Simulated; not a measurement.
# LiH (Fm-3m): settings compared

The runs below take LiH through band structure, single point, equation of state, with PBEsol, r2SCAN, LDA.

Everything below comes from runs of the program. Logs are shortened: lines on timing, memory, paths and dates and some standing lists are left out, and cuts for length are marked.

## Step 1: The structure

The structure is cubic, space group Fm-3m (No. 225). Conventional cell: a = 4.074 Å, b = 4.074 Å, c = 4.074 Å, α = 90.00°, β = 90.00°, γ = 90.00°. Li (site symmetry m-3m) has 6 H at 2.04 Å as nearest neighbours. H (site symmetry m-3m) is surrounded by 6 Li at 2.04 Å.

## Step 2: Band structure, PBEsol

input.yaml reads:

```yaml
crystal:
  lattice:
    - [0.0, 2.03675, 2.03675]
    - [2.03675, 0.0, 2.03675]
    - [2.03675, 2.03675, 0.0]
  atoms:
    - { symbol: Li, position: [0.0, 0.0, 0.0] }
    - { symbol: H, position: [0.5, 0.5, 0.5] }
hamiltonian:
  xc: pbesol
  pseudopotentials: { kind: paw }
kpoints:
  mp_grid: { grid: [11, 11, 11] }
  band_path:
    path:
      - [[0.0, 0.0, 0.0], [0.5, 0.0, 0.5], [0.5, 0.25, 0.75], [0.375, 0.375, 0.75], [0.0, 0.0, 0.0], [0.5, 0.5, 0.5], [0.625, 0.25, 0.625], [0.5, 0.25, 0.75], [0.5, 0.5, 0.5], [0.375, 0.375, 0.75]]
      - [[0.625, 0.25, 0.625], [0.5, 0.0, 0.5]]
    npoints: 14
scf:
  occupations: { method: fermi_dirac, width: 0.05 }
  n_extra_bands: 6
output:
  forces: true
  stress: true
  eigenvalues: true
  fatbands: false
  write_density: true
  write_potential: true
  elf: true
  volumetric_format: npy
```

Potentials or basis: built-in PAW.

Run with:

```sh
$ dft run input.yaml --threads 2 --pin off --max-ram 5632MiB --backend cpu --events-out ev --progress --plain --runs-dir out
```

Standard output:

```text
Warning: RAYON_NUM_THREADS=2 ignored (pool sized by the plan → 2); use --threads N
scf.n_extra_bands = 6 over 2 filled bands (N_el = 4.0): the run solves 8 bands
Engine: dft, x86_64-unknown-linux-gnu
Pseudopotentials: kind: paw
Pseudopotential: Li, paw, valence charge 3, recommended cutoff 420 eV (normal), Li.paw
Pseudopotential: H, paw, valence charge 1, recommended cutoff 420 eV (normal), H.paw
Functional definition: PBEsol
  exchange = pbesol_x
  correlation = pbesol_c
Crystal: 2 atoms, lattice volume = 16.898 Å³
Basis set: ecut = 420 eV, 331 PW (Γ), exchange–correlation on 40×40×40 points (8 copies of the dense FFT grid, shifted against one another)
Bands: 8, of which v1, the nominal top of the filled ones, is band 2 counted from 1 (1 counted from 0)
Symmetry: 48 space group operations
Space group: Fm-3m (ITA 225), of the structure as read, at distance tolerance 2.6e-5 Å
k-points: 56 of 1331
Non-local potential: Li, projectors of the file, l = 0: 3, l = 1: 2, l = 2: 1
Non-local potential: H, projectors of the file, l = 0: 2, l = 1: 1
PAW form: soft (Blöchl's): semilocal exchange-correlation on the pseudo side does not see the compensation charge
PAW one-centre angular grid: Li, 110 points (default); XC on 64 Gauss nodes
PAW one-centre angular grid: H, 110 points (default); XC on 64 Gauss nodes
Initial density: superposition of atomic densities (neutral atoms: chi_scale 0, normalization atom), corrected by the library's trained network
Initial wavefunctions: pseudopotential atomic-orbital guess
Functional: x = pbesol(κ = 0.804, μ = 0.12345679012345678), c = pbesol(β = 0.046)
SCF iter   1: F=—  HF=-219.497609 eV  |F-HF|=—  |Δ(HF+E_count)|=         —  Δρ=7.39e-3  dr2=6.43e-3  ethr=1.77e-3  ⟨swp⟩=4.6  Hψ=2954  notcnv=0  defer=10
preconditioner: auto → none  [insulator: Δε(μ)=2.887 eV  Ē_g=17.292 eV  σ=0.050 eV  W_gap=1.00  n_scr=0 (ndim 8)  ℏωp=12.8 eV  f_vac=0.000  D(μ)=0.00/eV (n_scr^D=0)  ε∞_Penn≈1.5]
SCF iter   2: F=—  HF=-219.494982 eV  |F-HF|=—  |Δ(HF+E_count)|=   2.63e-3  Δρ=2.83e-3  dr2=9.17e-4  ethr=1.61e-4  ⟨swp⟩=1.1  Hψ=899  notcnv=0  defer=41
SCF iter   3: F=—  HF=-219.494581 eV  |F-HF|=—  |Δ(HF+E_count)|=   4.01e-4  Δρ=2.39e-4  dr2=8.37e-6  ethr=2.29e-5  ⟨swp⟩=1.9  Hψ=408  notcnv=0  defer=41
SCF iter   4: F=—  HF=-219.494577 eV  |F-HF|=—  |Δ(HF+E_count)|=   3.48e-6  Δρ=1.35e-4  dr2=2.52e-6  ethr=2.09e-7  ⟨swp⟩=1.9  Hψ=408  notcnv=0  defer=41
SCF iter   5: F=—  HF=-219.494576 eV  |F-HF|=—  |Δ(HF+E_count)|=   8.15e-7  Δρ=4.40e-5  dr2=2.65e-7  ethr=6.30e-8  ⟨swp⟩=1.0  Hψ=360  notcnv=0  defer=41
SCF iter   6: F=-219.494576 eV  HF=-219.494576 eV  |F-HF|=3.73e-9  |Δ(HF+E_count)|=   9.29e-8  Δρ=7.35e-6  dr2=7.45e-9  ethr=2.50e-9  ⟨swp⟩=8.4  Hψ=1840  notcnv=0
SCF 1 converged in 6 iterations: F = -219.494576 eV  dr2 = 7.45e-9
NSCF: frozen V_eff on 142 k-points
SCF converged after 6 iterations
Free energy (F): -219.494576 eV
Harris-Foulkes:  -219.494576 eV  (|F-HF|=3.73e-9)
Internal energy: -219.494576 eV  (E = F + TS)
E sigma→0 (E₀):  -219.494576 eV
Fermi energy:    1.995122 eV
--- Per-component energies (eV) ---
  E_band       = -89.868173
  E_kinetic    = 35.209143
  E_local      = -125.812819  (includes V_loc(G=0)·N_el)
  E_nonlocal   = -31.785570
  E_hartree    = 35.157613
  E_xc         = -19.610424
  E_vxc        = -25.501164  (∫ρ·V_xc dr)
  E_paw        = -20.058615  (= ΣΔE_a)
  E_vpaw       = -12.292076  (= ΣTr[D̂ρ^β])
  E_aug_tail   = -0.000988  (compensation charges beyond the density's cutoff)
  E_ewald      = -92.592916
  E_smearing   = -0.000000  (= −TS)
  E_closure    = -0.000000  (closes the sum)
  Σ components = -219.494576   (vs F -219.494576, Δ=0.00e0)
--- Forces (eV/Å), atoms counted from 1 ---
  atom   1  Li    -0.00000000     0.00000000    -0.00000000
  atom   2  H      0.00000000    -0.00000000     0.00000000
  max |Σ_I F_I| component: 9.41e-31 eV/Å
--- Stress (GPa, compression-positive) ---
       -2.304532       0.000000      -0.000000
       -0.000000      -2.304532      -0.000000
       -0.000000       0.000000      -2.304532
  P = ⅓ Tr σ = -2.3045 GPa (-23.045 kbar)
--- Band table (eV; the first three rows and the last of 56) ---
  k-point 0: bands = ["-43.2175", "-4.8196", "16.0300", "17.8313", "17.8313", "17.8313", "22.2879", "22.2879"]
  k-point 1: bands = ["-43.2142", "-4.6750", "14.8479", "16.9541", "17.5011", "17.5011", "21.7412", "22.9854"]
  k-point 2: bands = ["-43.2055", "-4.2494", "12.0379", "15.8073", "16.9268", "16.9268", "22.3716", "23.3149"]
  k-point 55: bands = ["-43.1640", "0.1937", "5.2397", "6.1350", "11.8607", "17.3758", "22.8698", "25.0596"]
```

Run time: 0.43 s. Hardware: 2 threads of Intel Xeon 6975P-C (Granite Rapids), shared host; peak memory 0.29 GiB.

What came out:

```yaml
Free_energy: -219.4946 eV
Pressure: -2.3 GPa
Band_gap_on_the_k_mesh: 2.97 eV, direct
Band_gap_along_the_path: 2.79 eV, direct
```

Levels at the corners of the path, in eV from the valence-band top:
```csv
point,band 1,band 2,band 3,band 4,band 5,band 6,band 7
Γ,-43.76,-5.37,15.48,17.29,17.29,17.29,21.74
X,-43.71,0.00,2.79,10.40,10.40,13.39,16.50
W,-43.71,-0.21,5.00,5.00,11.22,17.02,23.23
K,-43.71,-0.50,3.90,7.21,11.50,15.52,20.42
Γ,-43.76,-5.37,15.48,17.29,17.29,17.29,21.74
L,-43.72,-2.57,4.58,13.16,15.90,15.90,18.41
U,-43.71,-0.50,3.90,7.21,11.50,15.52,20.42
W,-43.71,-0.21,5.00,5.00,11.22,17.02,23.23
L,-43.72,-2.57,4.58,13.16,15.90,15.90,18.41
K,-43.71,-0.50,3.90,7.21,11.50,15.52,20.42
U,-43.71,-0.50,3.90,7.21,11.50,15.52,20.42
X,-43.71,0.00,2.79,10.40,10.40,13.39,16.50
```

Caveat: the k mesh misses the band edges, so the gap on the mesh is wider than the one along the path. PBEsol gaps usually lie below the measured ones, often by a third to a half.

## Step 3: Band structure, r2SCAN

input.yaml: that of step 2 with these lines changed.

```diff
@@ -9,3 +9,3 @@
 hamiltonian:
-  xc: pbesol
+  xc: r2scan
   pseudopotentials: { kind: paw }
```

Potentials or basis: built-in PAW.

Run with:

```sh
$ dft run input.yaml --threads 2 --pin off --max-ram 5632MiB --backend cpu --events-out ev --progress --plain --runs-dir out
```

It took 0.97 s on 2 threads of Intel Xeon 6975P-C (Granite Rapids), shared host; peak memory 0.3 GiB.

Results (log left out):

```
Free energy             : -222.0116 eV
Pressure                : -1.7 GPa
Band gap on the k mesh  : 3.85 eV, direct
Band gap along the path : 3.66 eV, direct
```

Levels at the corners of the path, in eV from the valence-band top:
```tsv
point	band 1	band 2	band 3	band 4	band 5
Γ	-45.63	-5.34	16.87	18.69	18.69
X	-45.59	0.00	3.66	11.48	11.48
W	-45.58	-0.19	5.96	5.96	12.30
K	-45.59	-0.45	4.81	8.17	12.64
Γ	-45.63	-5.34	16.87	18.69	18.69
L	-45.60	-2.47	5.41	14.49	17.52
U	-45.59	-0.45	4.81	8.17	12.64
W	-45.58	-0.19	5.96	5.96	12.30
L	-45.60	-2.47	5.41	14.49	17.52
K	-45.59	-0.45	4.81	8.17	12.64
U	-45.59	-0.45	4.81	8.17	12.64
X	-45.59	0.00	3.66	11.48	11.48
```

Caveat: the k mesh misses the band edges, so the gap on the mesh is wider than the one along the path; the PAW data sets were made with another functional, which shifts forces and pressure a little. r2SCAN opens gaps a little over a GGA but as a rule still falls short of measured ones.

## Step 4: Single point, LDA, 7.94 Å³/atom (volume scaled by 0.94)

input.yaml reads:

```yaml
crystal:
  lattice:
    - [0.0, 1.9951720069, 1.9951720069]
    - [1.9951720069, 0.0, 1.9951720069]
    - [1.9951720069, 1.9951720069, 0.0]
  atoms:
    - { symbol: Li, position: [0.0, 0.0, 0.0] }
    - { symbol: H, position: [0.5, 0.5, 0.5] }
hamiltonian:
  xc: lda
  pseudopotentials: { kind: paw }
kpoints:
  mp_grid: { grid: [11, 11, 11] }
scf:
  occupations: { method: fermi_dirac, width: 0.05 }
output:
  forces: true
  stress: true
  eigenvalues: true
```

Run with:

```sh
$ dft run input.yaml --threads 2 --pin off --max-ram 5632MiB --backend cpu --events-out ev --progress --plain --runs-dir out
```

Wall time 0.26 s (2 threads of Intel Xeon 6975P-C (Granite Rapids), shared host); peak memory 0.29 GiB.

It converged, with:

| Quantity | Value |
| --- | --- |
| Free energy | -218.2074 eV |
| Pressure | -2.3 GPa |
| Band gap on the k mesh | 2.80 eV, direct |

Caveat: odd divisions of the mesh miss points on the zone boundary, where band edges often lie, so the gap on the mesh can be too wide.

## Step 5: Single point, LDA, 8.11 Å³/atom (volume scaled by 0.96)

input.yaml: that of step 4 with these lines changed.

```diff
@@ -2,5 +2,5 @@
   lattice:
-    - [0.0, 1.9951720069, 1.9951720069]
-    - [1.9951720069, 0.0, 1.9951720069]
-    - [1.9951720069, 1.9951720069, 0.0]
+    - [0.0, 2.009222977, 2.009222977]
+    - [2.009222977, 0.0, 2.009222977]
+    - [2.009222977, 2.009222977, 0.0]
   atoms:
@@ -19 +19,5 @@
   eigenvalues: true
+  write_density: true
+  write_potential: true
+  elf: true
+  volumetric_format: npy
```

Run with:

```sh
$ dft run input.yaml --threads 2 --pin off --max-ram 5632MiB --backend cpu --events-out ev --progress --plain --runs-dir out
```

Run time: 0.3 s. Hardware: 2 threads of Intel Xeon 6975P-C (Granite Rapids), shared host; peak memory 0.29 GiB.

Results (log left out):

| Property | Result |
| --- | --- |
| Free energy | -218.2020 eV |
| Pressure | -2.9 GPa |
| Band gap on the k mesh | 2.82 eV, direct |

Caveat: odd divisions of the mesh miss points on the zone boundary, where band edges often lie, so the gap on the mesh can be too wide.

## Step 6: Single point, LDA, 8.28 Å³/atom (volume scaled by 0.98)

input.yaml reads:

```yaml
crystal:
  lattice:
    - [0.0, 2.023080125, 2.023080125]
    - [2.023080125, 0.0, 2.023080125]
    - [2.023080125, 2.023080125, 0.0]
  atoms:
    - { symbol: Li, position: [0.0, 0.0, 0.0] }
    - { symbol: H, position: [0.5, 0.5, 0.5] }
hamiltonian:
  xc: lda
  pseudopotentials: { kind: paw }
kpoints:
  mp_grid: { grid: [11, 11, 11] }
scf:
  occupations: { method: fermi_dirac, width: 0.05 }
output:
  forces: true
  stress: true
  eigenvalues: true
```

Potentials or basis: built-in PAW.

Run with:

```sh
$ dft run input.yaml --threads 2 --pin off --max-ram 5632MiB --backend cpu --events-out ev --progress --plain --runs-dir out
```

It took 0.25 s on 2 threads of Intel Xeon 6975P-C (Granite Rapids), shared host; peak memory 0.29 GiB.

It converged, with:

| Quantity | Value |
| --- | --- |
| Free energy | -218.1951 eV |
| Pressure | -3.5 GPa |
| Band gap on the k mesh | 2.83 eV, direct |

Caveat: odd divisions of the mesh miss points on the zone boundary, where band edges often lie, so the gap on the mesh can be too wide.

## Step 7: Single point, LDA, 8.45 Å³/atom

input.yaml: that of step 6 with these lines changed.

```diff
@@ -2,5 +2,5 @@
   lattice:
-    - [0.0, 2.023080125, 2.023080125]
-    - [2.023080125, 0.0, 2.023080125]
-    - [2.023080125, 2.023080125, 0.0]
+    - [0.0, 2.03675, 2.03675]
+    - [2.03675, 0.0, 2.03675]
+    - [2.03675, 2.03675, 0.0]
   atoms:
```

Run with:

```sh
$ dft run input.yaml --threads 2 --pin off --max-ram 5632MiB --backend cpu --events-out ev --progress --plain --runs-dir out
```

Wall time 0.24 s (2 threads of Intel Xeon 6975P-C (Granite Rapids), shared host); peak memory 0.29 GiB.

The run converged. Its results:

* Free energy: -218.1871 eV
* Pressure: -4.1 GPa
* Band gap on the k mesh: 2.85 eV, direct

Caveat: odd divisions of the mesh miss points on the zone boundary, where band edges often lie, so the gap on the mesh can be too wide.

## Step 8: Single point, LDA, 8.62 Å³/atom (volume scaled by 1.02)

input.yaml: that of step 7 with these lines changed.

```diff
@@ -2,5 +2,5 @@
   lattice:
-    - [0.0, 2.03675, 2.03675]
-    - [2.03675, 0.0, 2.03675]
-    - [2.03675, 2.03675, 0.0]
+    - [0.0, 2.0502388037, 2.0502388037]
+    - [2.0502388037, 0.0, 2.0502388037]
+    - [2.0502388037, 2.0502388037, 0.0]
   atoms:
```

Run with:

```sh
$ dft run input.yaml --threads 2 --pin off --max-ram 5632MiB --backend cpu --events-out ev --progress --plain --runs-dir out
```

Wall time 0.25 s (2 threads of Intel Xeon 6975P-C (Granite Rapids), shared host); peak memory 0.28 GiB.

The run converged. Its results:

| Property | Result |
| --- | --- |
| Free energy | -218.1779 eV |
| Pressure | -4.6 GPa |
| Band gap on the k mesh | 2.86 eV, direct |

Caveat: odd divisions of the mesh miss points on the zone boundary, where band edges often lie, so the gap on the mesh can be too wide.

## Step 9: Single point, LDA, 8.79 Å³/atom (volume scaled by 1.04)

input.yaml: that of step 8 with these lines changed.

```diff
@@ -2,5 +2,5 @@
   lattice:
-    - [0.0, 2.0502388037, 2.0502388037]
-    - [2.0502388037, 0.0, 2.0502388037]
-    - [2.0502388037, 2.0502388037, 0.0]
+    - [0.0, 2.0635524157, 2.0635524157]
+    - [2.0635524157, 0.0, 2.0635524157]
+    - [2.0635524157, 2.0635524157, 0.0]
   atoms:
```

Potentials or basis: built-in PAW.

Run with:

```sh
$ dft run input.yaml --threads 2 --pin off --max-ram 5632MiB --backend cpu --events-out ev --progress --plain --runs-dir out
```

Run time: 0.27 s. Hardware: 2 threads of Intel Xeon 6975P-C (Granite Rapids), shared host; peak memory 0.29 GiB.

Results (log left out):

* Free energy: -218.1678 eV
* Pressure: -5.0 GPa
* Band gap on the k mesh: 2.87 eV, direct

Caveat: odd divisions of the mesh miss points on the zone boundary, where band edges often lie, so the gap on the mesh can be too wide.

## Step 10: Single point, LDA, 8.96 Å³/atom (volume scaled by 1.06)

input.yaml: that of step 9 with these lines changed.

```diff
@@ -2,5 +2,5 @@
   lattice:
-    - [0.0, 2.0635524157, 2.0635524157]
-    - [2.0635524157, 0.0, 2.0635524157]
-    - [2.0635524157, 2.0635524157, 0.0]
+    - [0.0, 2.0766964161, 2.0766964161]
+    - [2.0766964161, 0.0, 2.0766964161]
+    - [2.0766964161, 2.0766964161, 0.0]
   atoms:
```

Run with:

```sh
$ dft run input.yaml --threads 2 --pin off --max-ram 5632MiB --backend cpu --events-out ev --progress --plain --runs-dir out
```

Wall time 0.25 s (2 threads of Intel Xeon 6975P-C (Granite Rapids), shared host); peak memory 0.29 GiB.

Results (log left out):

- Free energy: -218.1567 eV
- Pressure: -5.5 GPa
- Band gap on the k mesh: 2.88 eV, direct

Caveat: odd divisions of the mesh miss points on the zone boundary, where band edges often lie, so the gap on the mesh can be too wide.

## Step 11: Equation of state, LDA

Potentials or basis: built-in PAW.

This step only gathers the single runs of the series.

Results:

```
Equilibrium volume : 7.47 Å³/atom (rough: see the caveat)
Bulk modulus       : 41 GPa (rough)
```

Energy against volume, from the lowest point:
| volume (Å³/atom) | energy (meV/atom) |
| --- | --- |
| 7.942 | 0.00 |
| 8.111 | 2.74 |
| 8.280 | 6.15 |
| 8.449 | 10.18 |
| 8.618 | 14.75 |
| 8.787 | 19.84 |
| 8.956 | 25.37 |

Caveat: the minimum lies near or beyond the end of the volumes run.

## Step 12: Overview

| task | level | cutoff (eV) | points for each segment of the path | gap on the mesh (eV) | pressure (GPa) |
| --- | --- | --- | --- | --- | --- |
| band structure | PBEsol | 420 | 14 | 2.97 | -2.3 |
| band structure | r2SCAN | 500 | 14 | 3.85 | -1.7 |
| equation of state | LDA | 420 | - | - | - |

Alike in all rows: potentials or basis built-in PAW; no spin polarisation; cell as given; k mesh 11 × 11 × 11; smearing fermi-dirac 0.05 eV.

Caveats: the k mesh misses the band edges, so the gap on the mesh is wider than the one along the path (some runs); the PAW data sets were made with another functional, which shifts forces and pressure a little (some runs); the minimum lies near or beyond the end of the volumes run (some runs).

Absolute energies hang on the potentials; compare differences alone.
